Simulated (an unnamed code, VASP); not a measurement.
CdTe: VASP beside the unnamed code

Contents of INCAR:

```
  PREC = Accurate
  ENCUT = 600
  EDIFF = 1E-7
  ISMEAR = 0
  SIGMA = 0.025
  LREAL = False
  LASPH = True
  NELM = 150
  ALGO = Normal
  ISIF = 3
  LWAVE = False
  LCHARG = False
  LNONCOLLINEAR = True
  MAGMOM = 0 0 0 0 0 0
  LORBIT = 11
  LSORBIT = True
  GGA_COMPAT = False
  LORBMOM = True
  GGA = RP
  IVDW = 13
  IBRION = 2
  NSW = 80
  EDIFFG = -0.005
```

Contents of KPOINTS:

```
regular mesh
0
Gamma
  5 5 5
```

The input POSCAR:

```
CdTe
1.0
    0.0000000000      2.9752584423      2.9752584423
    2.9752584423      0.0000000000      2.9752584423
    2.9752584423      2.9752584423      0.0000000000
Te Cd
1 1
Direct
    0.7500000000      0.7500000000      0.7500000000
    0.0000000000      0.0000000000      0.0000000000
```

Contents of input.yaml:

```yaml
crystal:
  lattice:
    - [0.0, 2.9752584423, 2.9752584423]
    - [2.9752584423, 0.0, 2.9752584423]
    - [2.9752584423, 2.9752584423, 0.0]
  atoms:
    - { symbol: Te, position: [0.75, 0.75, 0.75] }
    - { symbol: Cd, position: [0.0, 0.0, 0.0] }
kpoints:
  mp_grid: { grid: [5, 5, 5] }
scf:
  occupations: { method: gaussian, width: 0.025 }
hamiltonian:
  xc: rpbe
  dispersion: d4
  pseudopotentials: { kind: all_electron, lapw: { basis_error: 0.0005 } }
magnetization:
  noncollinear: true
  spin_orbit: true
output:
  forces: true
  stress: true
relax:
  f_tol: 0.005
  max_steps: 60
  cell: {}
```

Change from the starting cell: volume scaled by 0.8.

Alike in both runs: task relaxation of cell and atoms; functional RPBE; dispersion D4; k mesh 5 × 5 × 5; occupations gaussian, width 0.025 eV; non-collinear spin, spin-orbit coupling.

|  | VASP | unnamed code |
| --- | --- | --- |
| version | VASP 6.6.1 | unnamed code |
| potentials or method | VASP PAW PBE potentials, release 64 (Te, Cd) | all-electron LAPW, relativistic spinors |
| plane-wave cutoff (eV) | 600 | see its input |

```csv
,VASP,unnamed code,unnamed code less VASP
net moment per atom (μB),0.00,0.00,0.000
relaxed volume (Å³/atom),34.78,34.66,-0.116
relaxed cell length with the largest relative difference (Å),4.616,4.611,-0.0051
energy change over the relaxation (meV/atom),-414,-404,+10.6
```

The unnamed code ran all-electron here, so the differences hold the error of VASP's frozen core and of both bases.

Caveats: the k mesh is coarse (spacing up to 0.37 Å⁻¹), so the values aren't converged (VASP); the volume moved by over 15 % (VASP); the PAW data sets were made with another functional, which shifts forces and pressure a little (VASP). Zero-point motion and thermal expansion aren't in these numbers.

Cost of the runs:

- unnamed code: 238 s of wall time on 1 thread of an Arm Neoverse V2, started by `dft run input.yaml --threads 1 --pin off --max-ram 2560MiB --backend cpu --events-out ev --progress --plain --runs-dir out`.

Each run was timed once on a host shared with other jobs, which can slow it. The unnamed code's time covers its whole relaxation, of 6 steps. The unnamed code was a development build.
